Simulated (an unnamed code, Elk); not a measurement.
Field gradients at the nuclei of MgSe

```xyz
4
Lattice="4.2215 0.0000 0.0000 -2.1107 3.6559 0.0000 0.0000 0.0000 6.8167" Properties=species:S:1:pos:R:3 pbc="T T T"
Mg    2.1107    1.2186    3.3969
Mg    0.0000    2.4373    6.8052
Se    2.1107    1.2186    5.9761
Se    0.0000    2.4373    2.5678
```

Atoms are numbered in the order listed.

The conventional cell has a = 4.221 Å, b = 4.221 Å, c = 6.817 Å, α = 90.00°, β = 90.00°, γ = 120.00°. Mg (atom 1) has 4 Se at 2.57 to 2.58 Å as nearest neighbours. Around Se (atom 3) lie 4 Mg at 2.57 to 2.58 Å.

Structure from Materials Project entry mp-1018040 (possibly hypothetical), not relaxed further.

All numbers are computed: DFT, PBE, all-electron PAW with datasets made for the crystal, scalar-relativistic (unnamed code); DFT, PBE, all-electron APW+lo, Dirac cores, scalar-relativistic bands (Elk 11.2.3 with local patches); DFT, PBE, all-electron APW+lo, Dirac cores, scalar-relativistic bands with second-variational spin-orbit coupling (Elk 11.2.3 with local patches); DFT, PBE, PAW with the unnamed code's default frozen-core files, scalar-relativistic (unnamed code).

For the crystal-made all-electron datasets (AE datasets): a Γ-centred 7×7×4 k mesh, Fermi–Dirac smearing of 0.01 eV, cutoff 160 eV (chosen by the program for this cell), no spin polarisation. Elk uses a Γ-centred 8×8×4 k mesh, Fermi–Dirac smearing of 0.0272 eV, R·Kmax = 8 on the mean sphere radius, lmax = 10; local orbitals for empty d or f shells were added to the species files; the unnamed code's LAPW agrees with Elk's plain run of this crystal within 0.15 eV in the gap (where the two part, Elk's levels and gaps are left out). Elk uses a Γ-centred 8×8×4 k mesh, Fermi–Dirac smearing of 0.0272 eV, R·Kmax = 8 on the mean sphere radius, lmax = 10; local orbitals for empty d or f shells were added to the species files; the unnamed code's LAPW agrees with Elk's plain run of this crystal within 0.15 eV in the gap (where the two part, Elk's levels and gaps are left out); second-variational spin–orbit splittings of p shells run somewhat low. PAW takes a cutoff of 420 eV at this cell. The unnamed-code runs share mesh, smearing and spin set-up.

Vzz is the principal value of largest size of the traceless field-gradient tensor, in 10²¹ V/m², and η = (Vxx − Vyy)/Vzz with |Vzz| ≥ |Vyy| ≥ |Vxx|.

(1) Give the field gradient at each independent site.

Answers

(1) 
| site | site symmetry | Vzz (η), AE datasets | Vzz (η), Elk | Vzz (η), Elk + SOC | Vzz (η), PAW |
| --- | --- | --- | --- | --- | --- |
| Mg1 | 3m. | 0.09 (η = 0.00) | 0.09 (η = 0.00) | 0.09 (η = 0.00) | 0.08 (η = 0.00) |
| Se3 | 3m. | -0.10 (η = 0.00) | -0.09 (η = 0.00) | -0.09 (η = 0.00) | -0.10 (η = 0.00) |

Wall time of the runs with 4 atoms in the input: unnamed code (3 runs), 24 to 73 s each on one thread of Arm Neoverse V1. The times give a sense of scale. The hosts were shared, and the unnamed code was a development build.
